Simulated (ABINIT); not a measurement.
Crystal: CaSi2.

```xyz
3
Lattice="1.9191 1.1080 5.2785 -1.9191 1.1080 5.2785 0.0000 -2.2160 5.2785" Properties=species:S:1:pos:R:3 pbc="T T T"
Ca    0.0000    0.0000    0.0000
Si    0.0000    0.0000    3.1171
Si    0.0000    0.0000   12.7185
```

The cell is a database's computed one.

Program: ABINIT 10.8.3 (patched build). Alike in all runs: no spin polarisation; cell as given; smearing fermi-dirac 0.05 eV.

Order these runs on this cell by their band gap on the k mesh, lowest first.
A. level LDA; potentials or basis JTH PAW LDA v2.0; k mesh 8 × 8 × 8; cutoff (eV) 463; fine-grid cutoff 925.187 eV; mesh quality not flagged
B. level LDA; potentials or basis JTH PAW LDA v2.0; k mesh 3 × 3 × 3; cutoff (eV) 463; fine-grid cutoff 925.187 eV; mesh quality coarse
C. level r2SCAN; potentials or basis JTH PAW PBE v2.0; k mesh 3 × 3 × 3; cutoff (eV) 544; fine-grid cutoff 1088.46 eV; mesh quality coarse

A (metal), B (0.36 eV), C (0.54 eV).

Caveats: some runs use coarse meshes; an odd mesh through Γ misses points on the zone boundary, where band edges often lie (some runs).

A k mesh can miss the band edges, odd and even meshes differently.

Runs at the PBE level aren't shown here.

Wall time of the runs with 3 atoms in the input: LDA single point, 8.8 s; LDA band structure, 1.7 min; r2SCAN single point, 1.9 min. They ran on one thread of Arm Neoverse V2. Launch command: `abinit run.abi > log 2>&1`. This isn't a like-for-like benchmark. The hosts were shared with other jobs, which can slow a run.
